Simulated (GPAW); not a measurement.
Crystal: AlAs.

```
CELL_PARAMETERS angstrom
0.00000 2.83040 2.83040
2.83040 0.00000 2.83040
2.83040 2.83040 0.00000
ATOMIC_POSITIONS crystal
As 0.75000 0.75000 0.75000
Al 0.00000 0.00000 0.00000
```

Program: GPAW 26.7.0. Alike in all runs: task band structure; cell as given; cutoff (eV) 600; smearing fermi-dirac 0.05 eV.

Q: Order these runs on this cell by their pressure, lowest first.
A. level LDA; potentials or basis the program's PAW data sets (release 1.2.1) made for this functional, pw; spin off; k mesh 8 × 8 × 8; band points 80
B. level revPBE; potentials or basis the program's PAW data sets (release 1.2.1) made for this functional, pw; spin off; k mesh 8 × 8 × 8; band points 100
C. level r2SCAN; potentials or basis GPAW PAW data sets (gpaw-data 1.2.1), pw; spin SOC, no magnetisation; k mesh 6 × 6 × 6; band points 60; spin axis theta (degrees) 90; spin axis phi (degrees) 0

A: A (-1.0 GPa), C (1.0 GPa), B (4.1 GPa).

Caveats: spin-orbit coupling was added after a scalar SCF, so levels and gaps hold it while energy, forces, pressure and moments don't (some runs); the PAW data sets were made with another functional, which shifts forces and pressure a little (some runs).

Runs at the PBE level aren't shown here.

Wall times with 2 atoms in the input: LDA band structure, 23 s; revPBE band structure, 27 s; r2SCAN band structure, 51 s. They ran on one thread of Arm Neoverse V2. Each time covers all that its run computed. The hosts were shared, so the times are rough.
